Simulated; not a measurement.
# Fe3S4: a trial structure relaxed, part 3 of 3

Where does Fe3S4 go from the start given, structure reported for this formula (R-3m, No. 166)?

DFT PBE, scalar-relativistic, plane waves, PAW. Earlier steps stand in the parts before.

### Step 4. Full relaxation

input.yaml reads:

```yaml
crystal:
  lattice:
    - [1.6468675848, 0.9508194434, 11.868837196]
    - [-1.6468675848, 0.9508194434, 11.868837196]
    - [0.0, -1.9016388868, 11.868837196]
  atoms:
    - { symbol: Fe, position: [0.5, 0.5, 0.5], spin: 1.88 }
    - { symbol: Fe, position: [0.4187453653, 0.4187453653, 0.4187453653], spin: 1.88 }
    - { symbol: Fe, position: [0.5812546347, 0.5812546347, 0.5812546347], spin: 1.88 }
    - { symbol: S, position: [0.2813001526, 0.2813001526, 0.2813001526] }
    - { symbol: S, position: [0.7186998474, 0.7186998474, 0.7186998474] }
    - { symbol: S, position: [0.1252225357, 0.1252225357, 0.1252225357] }
    - { symbol: S, position: [0.8747774643, 0.8747774643, 0.8747774643] }
basis:
  ecutwfc: 420
kpoints:
  mp_grid: { grid: [12, 12, 12] }
hamiltonian:
  xc: pbe
scf:
  occupations: { method: gaussian, width: 0.1 }
output:
  forces: true
  stress: true
  eigenvalues: true
  populations: true
magnetization:
  spin_polarized: true
relax:
  adjacent_minimum: "off"
  f_tol: 0.01
  max_steps: 80
  cell: { stress_tol: 0.05 }
```

Run with:

```bash
$ dft run input.yaml --threads 4 --pin off --max-ram 10240MiB --backend cpu --events-out ev --progress --plain --runs-dir out
```

Standard output:

```text
Warning: RAYON_NUM_THREADS=4 ignored (pool sized by the plan → 4); use --threads N
basis.fft_grid_basis auto: the FFT boxes are laid along the combinations [[1, 0, -1], [0, 1, -1], [0, 0, 1]] of the cell's own vectors, 3.294, 3.294 and 12.020 Å long. The dense box has 24×24×81 points. Along the cell's own vectors, as sized, it would have 81×81×81, 11.39 times as many. Of the 12 symmetry operations that the crystal satisfies within crystal.symmetry.tolerance (time reversal apart; of a slab, those that keep its plane) the dense box along the cell's own vectors carries 12, and the one as laid loses 8 of those. basis.fft_grid_basis: typed keeps the cell's own vectors: state it where this run's energies or levels are differenced outside the engine with another run's, or held beside a run that keeps those vectors.
Engine: dft, x86_64-unknown-linux-gnu
Pseudopotentials: kind: paw
Pseudopotential: Fe, paw, valence charge 16, recommended cutoff 420 eV (normal), Fe.paw
Pseudopotential: S, paw, valence charge 6, recommended cutoff 420 eV (normal), S.paw
Functional definition: PBE
  parameter kappa = 0.804
  parameter beta = 0.06672455060314922
  exchange = pbe_x(kappa = kappa, mu = beta*pi^2/3)
  correlation = pbe_c(beta = beta)
Crystal: 7 atoms, lattice volume = 111.511 Å³
Basis set: ecut = 420 eV, 2223 PW (Γ), FFT grids on a1−a3, a2−a3, a3, exchange–correlation on 48×48×162 points (8 copies of the dense FFT grid, shifted against one another)
Bands: 47, of which v1, the nominal top of the filled ones, is band 36 counted from 1 (35 counted from 0)
Symmetry: 12 space group operations
Space group: R-3m (ITA 166), of the structure as read, at distance tolerance 4.8e-5 Å
Magnetic group: BNS 166.97 (UNI 1327), of the structure as read, at distance tolerance 4.8e-5 Å
k-points: 189 of 1728
Non-local potential: Fe, projectors of the file, l = 0: 3, l = 1: 2, l = 2: 3, l = 3: 1
Non-local potential: S, projectors of the file, l = 0: 2, l = 1: 2, l = 2: 2
PAW form: soft (Blöchl's): semilocal exchange-correlation on the pseudo side does not see the compensation charge
PAW one-centre angular grid: Fe, 590 points (default); XC on 64 Gauss nodes
PAW one-centre angular grid: S, 110 points (default); XC on 64 Gauss nodes
Initial density: superposition of atomic densities (chi_scale 0.1, normalization cell, long waves kept (reshape's long-wave potential 0.48 eV rms))
Starting moments: Σ|m| = 5.64 μB on 3 of 7 sites
Initial wavefunctions: pseudopotential atomic-orbital guess
Functional: x = pbe(κ = 0.804, μ = 0.2195149727645171), c = pbe(β = 0.06672455060314922)
SCF iter   1: F=—  HF=-17049.004523 eV  |F-HF|=—  |Δ(HF+E_count)|=         —  Δρ=3.58e-2 (↑3.58e-2 ↓3.38e-2)  dr2=3.79e0  dr2_m=4.12e-1  M=5.677 μB ∫|m|=5.945 μB  β_m=0.30  ethr=3.10e-3  ⟨swp⟩=7.9  Hψ=74736  notcnv=0
Mixer restart at iter 1: flushing history
preconditioner: auto → Kerker (q_TF=auto, 2.536 Å⁻¹)  [metal: Δε(μ)=0.001 eV  Ē_g=7.854 eV  σ=0.100 eV  W_gap=0.00  n_scr=38 (ndim 8)  ℏωp=24.4 eV  f_vac=0.085  D(μ)=9.07/eV (n_scr^D=92)]
spin=Collinear: Kerker preconditioning applied to the charge; magnetization (m = ρ↑ − ρ↓) channel mixes plain (no charge-response kernel on spin).
SCF iter   2: F=—  HF=-17049.469020 eV  |F-HF|=—  |Δ(HF+E_count)|=   4.64e-1  Δρ=2.41e-2 (↑2.41e-2 ↓2.09e-2)  dr2=2.90e0  dr2_m=2.31e-1  M=5.569 μB ∫|m|=5.911 μB  β_m=0.49  ethr=3.10e-3  ⟨swp⟩=2.0  Hψ=23242  notcnv=0  defer=1142
SCF iter   3: F=—  HF=-17050.990742 eV  |F-HF|=—  |Δ(HF+E_count)|=    1.52e0  Δρ=1.58e-2 (↑1.58e-2 ↓1.58e-2)  dr2=2.57e0  dr2_m=1.15e-1  M=5.467 μB ∫|m|=5.859 μB  β_m=0.74  ethr=3.10e-3  ⟨swp⟩=2.0  Hψ=20190  notcnv=0  defer=1193
SCF iter   4: F=—  HF=-17051.672774 eV  |F-HF|=—  |Δ(HF+E_count)|=   6.82e-1  Δρ=1.26e-2 (↑7.14e-3 ↓1.26e-2)  dr2=5.84e-1  dr2_m=5.37e-2  M=5.352 μB ∫|m|=5.719 μB  β_m=0.87  ethr=3.10e-3  ⟨swp⟩=2.8  Hψ=28506  notcnv=0  defer=1286
SCF iter   5: F=—  HF=-17051.839057 eV  |F-HF|=—  |Δ(HF+E_count)|=   1.66e-1  Δρ=1.77e-2 (↑1.77e-2 ↓4.04e-3)  dr2=5.62e-1  dr2_m=6.05e-2  M=5.484 μB ∫|m|=5.763 μB  β_m=0.74  ethr=8.11e-4  ⟨swp⟩=2.9  Hψ=36102  notcnv=0  defer=1298
SCF iter   6: F=—  HF=-17051.715886 eV  |F-HF|=—  |Δ(HF+E_count)|=   1.23e-1  Δρ=9.83e-3 (↑7.00e-3 ↓9.83e-3)  dr2=3.40e-1  dr2_m=1.51e-2  M=5.489 μB ∫|m|=5.719 μB  β_m=0.87  ethr=7.81e-4  ⟨swp⟩=2.6  Hψ=35016  notcnv=0  defer=1464
SCF iter   7: F=—  HF=-17051.786163 eV  |F-HF|=—  |Δ(HF+E_count)|=         —  Δρ=4.50e-3 (↑4.50e-3 ↓2.08e-3)  dr2=3.13e-2  dr2_m=3.90e-3  M=5.625 μB ∫|m|=5.811 μB  β_m=0.87  ethr=4.72e-4  ⟨swp⟩=2.3  Hψ=29505  notcnv=0  defer=1472
Mixer restart at iter 7: flushing history
SCF iter   8: F=—  HF=-17051.789440 eV  |F-HF|=—  |Δ(HF+E_count)|=         —  Δρ=4.14e-3 (↑3.44e-3 ↓4.14e-3)  dr2=4.75e-2  dr2_m=1.49e-3  M=5.625 μB ∫|m|=5.804 μB  β_m=0.87  ethr=4.35e-5  ⟨swp⟩=2.0  Hψ=35572  notcnv=0  defer=1492
Mixer restart at iter 8: flushing history
SCF iter   9: F=—  HF=-17051.804089 eV  |F-HF|=—  |Δ(HF+E_count)|=   1.46e-2  Δρ=6.69e-3 (↑6.69e-3 ↓4.65e-3)  dr2=1.09e-1  dr2_m=2.22e-3  M=5.679 μB ∫|m|=5.853 μB  β_m=0.62  ethr=4.35e-5  ⟨swp⟩=2.3  Hψ=34424  notcnv=0  defer=1488  recentre
SCF iter  10: F=—  HF=-17051.785571 eV  |F-HF|=—  |Δ(HF+E_count)|=   1.85e-2  Δρ=1.74e-3 (↑9.04e-4 ↓1.74e-3)  dr2=7.78e-3  dr2_m=3.27e-4  M=5.645 μB ∫|m|=5.822 μB  β_m=0.80  ethr=4.35e-5  ⟨swp⟩=2.0  Hψ=36178  notcnv=0  defer=1481
SCF iter  11: F=—  HF=-17051.786242 eV  |F-HF|=—  |Δ(HF+E_count)|=   6.71e-4  Δρ=9.28e-4 (↑9.14e-4 ↓9.28e-4)  dr2=3.88e-3  dr2_m=1.74e-5  M=5.662 μB ∫|m|=5.837 μB  β_m=0.61  ethr=1.08e-5  ⟨swp⟩=2.3  Hψ=27592  notcnv=0  defer=1481
SCF iter  12: F=—  HF=-17051.786087 eV  |F-HF|=—  |Δ(HF+E_count)|=   1.56e-4  Δρ=2.77e-4 (↑1.23e-4 ↓2.77e-4)  dr2=1.00e-3  dr2_m=1.72e-5  M=5.663 μB ∫|m|=5.838 μB  β_m=0.81  ethr=5.38e-6  ⟨swp⟩=2.0  Hψ=23987  notcnv=0  defer=1482
SCF iter  13: F=—  HF=-17051.786146 eV  |F-HF|=—  |Δ(HF+E_count)|=   5.97e-5  Δρ=1.90e-4 (↑8.84e-5 ↓1.90e-4)  dr2=6.08e-4  dr2_m=8.47e-6  M=5.659 μB ∫|m|=5.835 μB  β_m=0.90  ethr=1.39e-6  ⟨swp⟩=1.4  Hψ=17935  notcnv=0  defer=1483
SCF iter  14: F=—  HF=-17051.786086 eV  |F-HF|=—  |Δ(HF+E_count)|=   6.06e-5  Δρ=3.41e-4 (↑1.82e-4 ↓3.41e-4)  dr2=1.14e-4  dr2_m=4.60e-5  M=5.657 μB ∫|m|=5.832 μB  β_m=0.95  ethr=8.44e-7  ⟨swp⟩=2.0  Hψ=24245  notcnv=0  defer=1483
SCF iter  15: F=—  HF=-17051.786144 eV  |F-HF|=—  |Δ(HF+E_count)|=   5.82e-5  Δρ=2.57e-5 (↑2.02e-5 ↓2.57e-5)  dr2=4.05e-6  dr2_m=1.24e-7  M=5.660 μB ∫|m|=5.835 μB  β_m=0.98  ethr=1.58e-7  ⟨swp⟩=2.0  Hψ=25407  notcnv=0  defer=1483
SCF iter  16: F=—  HF=-17051.786136 eV  |F-HF|=—  |Δ(HF+E_count)|=   8.13e-6  Δρ=1.79e-5 (↑1.28e-5 ↓1.79e-5)  dr2=1.13e-6  dr2_m=3.87e-8  M=5.660 μB ∫|m|=5.835 μB  β_m=0.99  ethr=5.62e-9  ⟨swp⟩=2.5  Hψ=32881  notcnv=0  defer=1483
SCF iter  17: F=—  HF=-17051.786136 eV  |F-HF|=—  |Δ(HF+E_count)|=   1.62e-7  Δρ=5.37e-6 (↑5.14e-6 ↓5.37e-6)  dr2=1.06e-7  dr2_m=5.44e-9  M=5.660 μB ∫|m|=5.835 μB  β_m=0.95  ethr=1.57e-9  ⟨swp⟩=2.0  Hψ=23665  notcnv=0  defer=1483
SCF iter  18: F=—  HF=-17051.786136 eV  |F-HF|=—  |Δ(HF+E_count)|=   1.94e-8  Δρ=6.90e-6 (↑2.57e-6 ↓6.90e-6)  dr2=1.31e-7  dr2_m=8.83e-9  M=5.660 μB ∫|m|=5.835 μB  β_m=0.95  ethr=1.47e-10  ⟨swp⟩=2.4  Hψ=32370  notcnv=0  defer=1483
SCF iter  19: F=—  HF=-17051.786136 eV  |F-HF|=—  |Δ(HF+E_count)|=   9.29e-9  Δρ=3.49e-6 (↑1.93e-6 ↓3.49e-6)  dr2=3.24e-8  dr2_m=2.20e-9  M=5.660 μB ∫|m|=5.835 μB  β_m=0.98  ethr=1.47e-10  ⟨swp⟩=2.0  Hψ=21169  notcnv=0  defer=1483
SCF iter  20: F=-17051.786136 eV  HF=-17051.786136 eV  |F-HF|=7.36e-9  |Δ(HF+E_count)|=   1.84e-9  Δρ=1.37e-6 (↑5.10e-7 ↓1.37e-6)  dr2=8.01e-9  dr2_m=3.42e-10  M=5.660 μB ∫|m|=5.835 μB  ethr=4.49e-11  ⟨swp⟩=10.9  Hψ=78144  notcnv=0
SCF 1 converged in 20 iterations: F = -17051.786136 eV  dr2 = 8.01e-9
relax step   1: F+E_penalty+E_count = -17051.78613593 eV  Δ(F+E_penalty+E_count) = +0.000e0 eV  max|allowed force component| = 1.628e-2 eV/Å  Δτ_max = 0.0000 Å  P = +0.125 GPa  Ω = 111.511 Å³  (20 SCF iters, dr2 threshold 1.00e-7 eV, accepted)
[... 17 lines left out ...]
relax step   2: F+E_penalty+E_count = -17051.78619756 eV  Δ(F+E_penalty+E_count) = -6.163e-5 eV  max|allowed force component| = 8.786e-3 eV/Å  Δτ_max = 0.0055 Å  P = +0.063 GPa  Ω = 111.732 Å³  energy of the carried Pulay correction = -4.854e-5 eV  (10 SCF iters, dr2 threshold 5.20e-8 eV, accepted)
[... 16 lines left out ...]
relax step   3: F+E_penalty+E_count = -17051.78620119 eV  Δ(F+E_penalty+E_count) = -3.631e-6 eV  max|allowed force component| = 2.147e-3 eV/Å  Δτ_max = 0.0035 Å  P = +0.002 GPa  Ω = 111.909 Å³  energy of the carried Pulay correction = -8.712e-5 eV  (12 SCF iters, dr2 threshold 1.84e-8 eV, accepted)
[... 16 lines left out ...]
relax step   4: F+E_penalty+E_count = -17051.78628280 eV  Δ(F+E_penalty+E_count) = -8.161e-5 eV  max|allowed force component| = 2.164e-3 eV/Å  Δτ_max = 0.0000 Å  P = +0.002 GPa  Ω = 111.909 Å³  stress off target by 2.67e-2 GPa  SCF on the basis re-selected at this cell (its energy is not comparable with the rows above)  (12 SCF iters)
basis re-selected at this cell: Δ(F+E_penalty+E_count) = -8.161e-5 eV, ΔP = +0.000 GPa vs the last step (what re-selecting the basis moved, of the pressure what is left beyond the Pulay correction that the steps carried, after the strain that the cell walked since its last selection, with what the two solves' SCF thresholds leave and, on support functions, any second-order correction that the steps lacked; it is no measure of the basis error at this ecutwfc). This SCF's stress stands 2.67e-2 GPa from its target on what of the cell is left free (relax.cell.stress_tol is 5.00e-2 GPa) and its largest allowed force component is 2.16e-3 eV/Å (relax.f_tol is 1.00e-2 eV/Å): within both
SCF converged after 12 iterations
Magnetization: 5.6728 μB (38.8364 up, 33.1636 down)
Absolute magnetization: 5.8482 μB (∫|ρ↑−ρ↓|, with the PAW one-centre terms)
Spin contamination: 0.1215 ħ² per cell (⟨S²⟩ above its minimum at these occupations)
Per-site moments (μB) at R_I (Å): [(2.7948111015795276, 0.993912234957654), (1.191221941095789, 0.925183022513678), (1.1912219410957876, 0.9251830225136772), (0.015316725619604675, 0.9251830225136772), (0.01531672561960564, 0.925183022513678), (0.10257029034764294, 0.9785870195106893), (0.10257029034764317, 0.9785870195106902)]
Free energy (F): -17051.786283 eV
Harris-Foulkes:  -17051.786283 eV  (|F-HF|=9.09e-11)
Internal energy: -17051.758762 eV  (E = F + TS)
E sigma→0 (E₀):  -17051.772522 eV
Entropy (-TS):   -0.027521 eV (-3.932 meV/atom)
Fermi energy:    10.356579 eV
--- Per-component energies (eV) ---
  E_band       = -974.161809
  E_kinetic    = 1481.339945
  E_local      = -13473.096235  (includes V_loc(G=0)·N_el)
  E_nonlocal   = 775.711942
  E_hartree    = 5982.604297
  E_xc         = -741.663775
  E_vxc        = -804.881548  (∫ρ·V_xc dr)
  E_paw        = -6501.837575  (= ΣΔE_a)
  E_vpaw       = -918.447042  (= ΣTr[D̂ρ^β])
  E_aug_tail   = 0.002610  (compensation charges beyond the density's cutoff)
  E_ewald      = -4574.819969
  E_smearing   = -0.027521  (= −TS)
  E_closure    = 0.000000  (closes the sum)
  Σ components = -17051.786283   (vs F -17051.786283, Δ=0.00e0)
--- Forces (eV/Å), atoms counted from 1 ---
  atom   1  Fe    -0.00000000     0.00000000    -0.00000000
  atom   2  Fe     0.00000000     0.00000000     0.00216416
  atom   3  Fe    -0.00000000    -0.00000000    -0.00216416
  atom   4  S     -0.00000000    -0.00000000     0.00148476
  atom   5  S      0.00000000     0.00000000    -0.00148476
  atom   6  S     -0.00000000    -0.00000000    -0.00177243
  atom   7  S      0.00000000     0.00000000     0.00177243
  max |Σ_I F_I| component: 2.17e-19 eV/Å
--- Stress (GPa, compression-positive) ---
       -0.009884       0.000000       0.000000
        0.000000      -0.009884       0.000000
        0.000000       0.000000       0.026695
  P = ⅓ Tr σ = 0.0023 GPa (0.023 kbar)
--- Band table (eV; the first three rows and the last of 378) ---
  k-point 0 ↑: bands = ["-78.6197", "-77.4599", "-77.4599", "-44.6881", "-44.6881", "-44.6819", "-43.6670", "-43.6666", "-43.4638", "-43.4638", "-43.4638", "-43.4638", "-5.4819", "-4.8748", "-3.4059", "-3.0407", "2.9254", "4.7688", "5.5521", "5.5521", "5.9269", "6.2185", "6.2185", "6.8518", "6.8518", "7.4777", "7.4777", "8.0507", "8.4117", "8.4117", "8.4183", "8.5595", "8.5595", "9.1654", "9.4128", "9.4128", "9.6291", "10.4688", "10.4688", "12.3292", "12.3292", "12.5007", "12.5007", "15.1751", "15.5716", "16.6035", "17.9001"]
[... 3 lines left out ...]
--- Relaxed structure (3 steps of the walk, 3 accepted, 1 SCFs on fresh bases) ---
  F+E_penalty+E_count = -17051.78628280 eV   max|allowed force component| = 2.164e-3 eV/Å   (the final SCF, on the basis selected at the relaxed cell)
  cell:  # Å, volume = 111.9092 Å³
    - [1.6482247447528862, 0.951603000068083, 11.89165268947083]
    - [-1.6482247447528862, 0.951603000068083, 11.89165268947083]
    - [-1.6912582720306465e-34, -1.903206000136166, 11.89165268947083]
  atoms:
    - { symbol: Fe, position: [0.49999999999999994, 0.49999999999999994, 0.49999999999999994] }
    - { symbol: Fe, position: [0.41888171687520764, 0.41888171687520764, 0.41888171687520764] }
    - { symbol: Fe, position: [0.5811182831247924, 0.5811182831247924, 0.5811182831247924] }
    - { symbol: S, position: [0.28104925741917103, 0.28104925741917103, 0.28104925741917103] }
    - { symbol: S, position: [0.7189507425808289, 0.7189507425808289, 0.7189507425808289] }
    - { symbol: S, position: [0.12524712621289502, 0.12524712621289502, 0.12524712621289502] }
    - { symbol: S, position: [0.874752873787105, 0.874752873787105, 0.874752873787105] }
--- Löwdin populations: 7 sites ---
  site symbol       q [e]    m [muB]
     0     Fe     15.3077     2.8031
     1     Fe     15.4861     1.2280
     2     Fe     15.4861     1.2280
     3      S      6.1402     0.0431
     4      S      6.1402     0.0431
     5      S      6.3923     0.1937
     6      S      6.3923     0.1937
  spilling = 0.009096 (of n_electrons = 72.000000)
```

Wall time 1.8 min (4 threads of Intel Xeon 6975P-C (Granite Rapids), shared host); peak memory 1.5 GiB.

The steps of the relaxation:

| step | E - E(step 1) (eV/cell) | largest force component (eV/Å) | pressure (GPa) | volume (Å³) |
| --- | --- | --- | --- | --- |
| 1 | 0.0000 | 0.0163 | 0.13 | 111.51 |
| 2 | -0.0001 | 0.0088 | 0.06 | 111.73 |
| 3 | -0.0001 | 0.0021 | 0.00 | 111.91 |
| 4 | -0.0001 | 0.0022 | 0.00 | 111.91 |

Step 1 is the start. Step 4 repeats the geometry before it on a plane-wave basis chosen anew for that cell, so its energy need not be comparable with the rows above.

Lengths and angles in the start's conventional setting:

|  | before | after | change |
| --- | --- | --- | --- |
| a (Å) | 3.294 | 3.296 | +0.1 % |
| b (Å) | 3.294 | 3.296 | +0.1 % |
| c (Å) | 35.607 | 35.675 | +0.2 % |
| volume (Å³/atom) | 15.93 | 15.99 | +0.4 % |
| shortest distance (Å) | 2.242 | 2.243 | 0.0 % |
| space group (0.01 Å) | R-3m | R-3m | same |

Forces and stress were held to the start's 12 operations: a distortion of lower symmetry was not tested.

By site:

| atom | moment in the atom's sphere (μB) | Löwdin electrons |
| --- | --- | --- |
| Fe1 | 2.79 | 15.31 |
| Fe2 | 1.19 | 15.49 |
| Fe3 | 1.19 | 15.49 |
| S4 | 0.02 | 6.14 |
| S5 | 0.02 | 6.14 |
| S6 | 0.10 | 6.39 |
| S7 | 0.10 | 6.39 |

The Löwdin counts miss 0.66 of the 72 electrons, which the atomic orbitals do not span, so they are no charges.

### Step 5. Results

The summary covers parts 1 to 3. Changes of volume or cell count from the first structure of part 1.

Formation energies count from the elements, computed with the same settings in runs not shown here.

```
                          quantity                                                                        value
               cell (conventional)  a = 3.296 Å, b = 3.296 Å, c = 35.675 Å, α = 90.00°, β = 90.00°, γ = 120.00°
                       space group                                                               R-3m (No. 166)
                            volume                                                                15.99 Å³/atom
                   gap on the mesh                                                                 none (metal)
formation energy from the elements                                                               -0.297 eV/atom
                    largest moment                                                                      2.79 μB
```

The space group stayed R-3m, and from the first guess the volume went from 17.13 to 15.99 Å³/atom. With -0.30 eV/atom it lies under the elements, which doesn't yet make it stable against other compounds of them.
